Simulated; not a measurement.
SnC₂O₄: a ladder of calculations

Cell of run 1: a Materials Project structure (computed, not necessarily an observed phase), atoms as given.

Space group C2/c (No. 15); a = 10.5613, b = 5.7992, c = 8.5011 Å, β = 125.19°.

| site | Wyckoff | site symmetry | x | y | z |
| --- | --- | --- | --- | --- | --- |
| Sn | 4e | 2 | 0.5000 | 0.3983 | 0.2500 |
| C | 8f | 1 | 0.3013 | 0.2049 | 0.4684 |
| O7 | 8f | 1 | 0.5699 | 0.6920 | 0.4627 |
| O11 | 8f | 1 | 0.2520 | 0.0368 | 0.3541 |

One atom of each set is listed; the run and its k-mesh use a cell of 14 atoms with edges of 6.02, 6.02, 8.50 Å.

All runs are DFT with the program (plane waves and PAW, scalar-relativistic unless spin–orbit coupling is named, Γ-centred meshes, Fermi–Dirac smearing where given) in this cell.

Run 1: PBE, atoms as given; 420 eV, 6×6×5 k-points, smearing 0.05 eV.
Run 2: r2SCAN, atoms as given; 500 eV, 6×6×5 k-points, smearing 0.05 eV.
Run 3: PBE, atoms as given; 350 eV, 6×6×5 k-points, smearing 0.05 eV; this cutoff lies below the one recommended for these PAW files.

```
run    Sn V_zz (η)   C V_zz (η)  O7 V_zz (η)   O11 V_zz (η)
  1  -18.76 (0.56)  3.20 (0.41)  9.53 (0.97)  -11.26 (0.50)
  2              ?            ?            ?              ?
  3  -18.72 (0.56)  3.14 (0.43)  9.42 (0.96)  -11.12 (0.50)
```

V_zz in 10²¹ V/m².

**Question.** Estimate the row of run 2.

**Answer.** Sn: -19.90 (0.49); C: 3.64 (0.33); O7: 9.99 (0.96); O11: -11.72 (0.51). It lies nearest to run 1, from whose tensors on these sites it differs by 1.14 at most (largest principal value of the difference, on Sn). Taken one at a time, the functional (r2SCAN with its higher cutoff) moves the tensors on these sites by up to 1.14 (largest principal value of the change, on Sn), the cutoff by 0.14 (O11).

Without spin–orbit coupling (the program notes it for Sn) the gradients can shift by some per cent, and by up to a factor of two, as the program warns. With these PAW files V_zz is typically within 2 to 3 % of all-electron values, but misses above 10 % occur on Sn. In runs 1, 2, 3 the atoms aren't at the calculated equilibrium (largest force 0.33, 0.89, 0.27 eV/Å).

Time and hardware: 3 timed runs behind this (inputs of 14 atoms) needed 45 s to 1.8 min of wall time each, on one thread of Arm Neoverse V2. Launch command: `dft run input.yaml --threads 1 --pin off --max-ram 2560MiB --backend cpu --events-out ev --progress --plain --runs-dir out`. The hosts were shared, and the program was a development build.
